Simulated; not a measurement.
# TlCo₂Se₂: what changed settings do

The reference input for the program (plane-wave DFT with PAW):

```yaml
crystal:
  lattice:
    - [-1.9157, 1.9157, 6.72005]
    - [1.9157, -1.9157, 6.72005]
    - [1.9157, 1.9157, -6.72005]
  atoms:
    - { symbol: Tl, position: [0.0, 0.0, 0.0] }
    - { symbol: Co, position: [0.75, 0.25, 0.5], spin: 3.0 }
    - { symbol: Co, position: [0.25, 0.75, 0.5], spin: 3.0 }
    - { symbol: Se, position: [0.3537, 0.3537, 0.0] }
    - { symbol: Se, position: [0.6463, 0.6463, 0.0] }
basis:
  ecutwfc: 420
kpoints:
  mp_grid: { grid: [6, 6, 6] }
hamiltonian:
  xc: pbe
scf:
  occupations: { method: gaussian, width: 0.1 }
  lower_state_search: "off"
output:
  forces: true
  stress: true
  eigenvalues: true
  populations: true
magnetization:
  spin_polarized: true
```

Command:

```bash
dft run input.yaml --threads 1 --pin off --max-ram 1331MiB --backend cpu --events-out ev --progress --plain --runs-dir out
```

The run converges in 14 SCF iterations on 30 irreducible k-points: pressure -0.54 GPa, largest force 0.708 eV/Å, no gap, cell moment 2.12 μB.

The inputs are trials, many of them unsound on purpose. Their numbers show the effect of the settings and aren't properties of the material. Each trial's input is given as a difference from the reference's; energies are extrapolated to zero smearing where there is one, and pressure is positive in compression. Charged cells sit in a uniform background, and their pressures hang on that convention.

Trial 1:

```diff
 crystal:
   atoms:
-    - { symbol: Co, position: [0.75, 0.25, 0.5], spin: 3.0 }
-    - { symbol: Co, position: [0.25, 0.75, 0.5], spin: 3.0 }
+    - { symbol: Co, position: [0.75, 0.25, 0.5] }
+    - { symbol: Co, position: [0.25, 0.75, 0.5] }
 basis:
-  ecutwfc: 420
+  ecutwfc: 390
 kpoints:
-  mp_grid: { grid: [6, 6, 6] }
+  mp_grid: { grid: [2, 2, 2] }
 hamiltonian:
-  xc: pbe
+  xc: lda
 scf:
-  lower_state_search: "off"
+  n_extra_bands: 3
+  max_iter: 80
+  convergence: { dr2_threshold: "1e-11 eV" }
 output:
-  populations: true
```

What happens?

The run converges in 29 SCF iterations on 4 irreducible k-points: pressure -10.22 GPa, largest force 1.908 eV/Å, no gap, cell moment 0.38 μB. It warns that the cutoff lies under the recommended one, 420 eV for these potentials; that no starting moments were given.

Trial 2:

```diff
 crystal:
   atoms:
-    - { symbol: Co, position: [0.75, 0.25, 0.5], spin: 3.0 }
-    - { symbol: Co, position: [0.25, 0.75, 0.5], spin: 3.0 }
+    - { symbol: Co, position: [0.75, 0.25, 0.5] }
+    - { symbol: Co, position: [0.25, 0.75, 0.5] }
 kpoints:
-  mp_grid: { grid: [6, 6, 6] }
+  mp_grid: { grid: [1, 4, 3] }
 scf:
-  lower_state_search: "off"
 output:
-  populations: true
-magnetization:
-  spin_polarized: true
```

How does this run end?

The run converges in 9 SCF iterations on 7 irreducible k-points: energy 22.0 meV per atom above the reference, pressure -2.22 GPa, largest force 1.072 eV/Å, no gap. It warns that the mesh lowers the symmetry.

Trial 3 (origin moved):

```diff
 crystal:
   atoms:
-    - { symbol: Tl, position: [0.0, 0.0, 0.0] }
-    - { symbol: Co, position: [0.75, 0.25, 0.5], spin: 3.0 }
-    - { symbol: Co, position: [0.25, 0.75, 0.5], spin: 3.0 }
-    - { symbol: Se, position: [0.3537, 0.3537, 0.0] }
-    - { symbol: Se, position: [0.6463, 0.6463, 0.0] }
+    - { symbol: Tl, position: [0.909, 0.072, 0.132] }
+    - { symbol: Co, position: [1.659, 0.322, 0.632], spin: 1.03 }
+    - { symbol: Co, position: [1.159, 0.822, 0.632], spin: 1.03 }
+    - { symbol: Se, position: [1.2627, 0.4257, 0.132] }
+    - { symbol: Se, position: [1.5553, 0.7183, 0.132] }
+total_charge: 0.5
 basis:
-  ecutwfc: 420
+  ecutwfc: "43 Ry"
 kpoints:
-  mp_grid: { grid: [6, 6, 6] }
+  mp_grid: { kspacing: 1.1 }
 hamiltonian:
-  xc: pbe
+  xc: pw92
 scf:
+  n_extra_bands: 2
+  max_iter: 30
+  convergence: { dr2_threshold: "1e-8 eV" }
```

What does the program give?

The run converges in 17 SCF iterations on 6 irreducible k-points: pressure -7.94 GPa (with the neutralising background of the charged cell), largest force 1.816 eV/Å, no gap, cell moment 0.68 μB. It warns that the bands leave little room for a larger moment; that the SCF threshold is loose for the stress.

Trial 4:

```diff
 crystal:
   atoms:
-    - { symbol: Co, position: [0.75, 0.25, 0.5], spin: 3.0 }
-    - { symbol: Co, position: [0.25, 0.75, 0.5], spin: 3.0 }
+    - { symbol: Co, position: [0.75, 0.25, 0.5], spin: 1.03 }
+    - { symbol: Co, position: [0.25, 0.75, 0.5], spin: 1.03 }
 kpoints:
-  mp_grid: { grid: [6, 6, 6] }
+  mp_grid: { kspacing: 0.67 }
 hamiltonian:
-  xc: pbe
+  xc: blyp
```

What does the program give?

The run converges in 16 SCF iterations on 13 irreducible k-points: pressure 4.44 GPa, largest force 0.494 eV/Å, no gap, cell moment 1.49 μB. Forces of BLYP on these PAW sets can be off by 10 %.

Trial 5 (volume scaled):

```diff
 crystal:
   lattice:
-    - [-1.9157, 1.9157, 6.72005]
-    - [1.9157, -1.9157, 6.72005]
-    - [1.9157, 1.9157, -6.72005]
+    - [-1.9835134916, 1.9835134916, 6.9579317426]
+    - [1.9835134916, -1.9835134916, 6.9579317426]
+    - [1.9835134916, 1.9835134916, -6.9579317426]
   atoms:
-    - { symbol: Co, position: [0.75, 0.25, 0.5], spin: 3.0 }
-    - { symbol: Co, position: [0.25, 0.75, 0.5], spin: 3.0 }
+    - { symbol: Co, position: [0.75, 0.25, 0.5], spin: 1.03 }
+    - { symbol: Co, position: [0.25, 0.75, 0.5], spin: 1.03 }
 basis:
-  ecutwfc: 420
+  ecutwfc: 280
 kpoints:
-  mp_grid: { grid: [6, 6, 6] }
+  mp_grid: { kspacing: 0.71 }
 hamiltonian:
-  xc: pbe
+  xc: pw92
 scf:
-  occupations: { method: gaussian, width: 0.1 }
-  lower_state_search: "off"
+  occupations: { method: fermi_dirac, width: "3000 K" }
+  max_iter: 60
+  self_checks: high
```

How does this run end?

The run converges in 13 SCF iterations on 13 irreducible k-points: pressure -12.88 GPa, largest force 1.731 eV/Å, no gap, cell moment 1.72 μB. It warns that the cutoff lies under the recommended one, 420 eV for these potentials.

Wall-clock times with 5 atoms in the input: LDA single point (3 runs), 8.9 to 16 s each; PBE single point (2 runs), 4.7 to 44 s each; BLYP single point, 27 s. They ran on one thread (processor not recorded). Each time covers all that its run computed. The program was a development build.
